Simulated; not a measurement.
**Yb2Sn: what a change of kpoints.mp_grid.kspacing, scf.max_iter does**

Computed with a plane-wave PAW code (scalar-relativistic, PAW set soft_2): PBE, no spin polarisation, 420 eV cutoff, k-mesh 3×3×3. These are the settings of the reference run.

Cell:

```
cell
1.0
     2.6864    4.6529   -6.8797
     2.6864   -4.6529   -6.8797
    -5.3727    0.0000   -6.8797
Yb Sn
12 6
Direct
  0.6667 0.6667 0.6667
  0.3333 0.3333 0.3333
  0.0000 0.0000 0.0000
  0.8333 0.8333 0.8333
  0.5000 0.5000 0.5000
  0.1667 0.1667 0.1667
  0.7500 0.0833 0.4167
  0.4167 0.7500 0.0833
  0.0833 0.4167 0.7500
  0.9167 0.5833 0.2500
  0.5833 0.2500 0.9167
  0.2500 0.9167 0.5833
  0.9167 0.2500 0.5833
  0.5833 0.9167 0.2500
  0.2500 0.5833 0.9167
  0.7500 0.4167 0.0833
  0.4167 0.0833 0.7500
  0.0833 0.7500 0.4167
```

The reference run of this cell is solved again as a single point with these keys changed:

| key | reference run | changed run |
| --- | --- | --- |
| kpoints.mp_grid.kspacing | not typed | 0.3 |
| scf.max_iter | not typed | 50 |

Problem. Does this change matter?

Solution. It is refused before the calculation starts. Message: Error: invalid value for `kpoints.mp_grid.kspacing`: mutually exclusive with `grid` — set one or the other
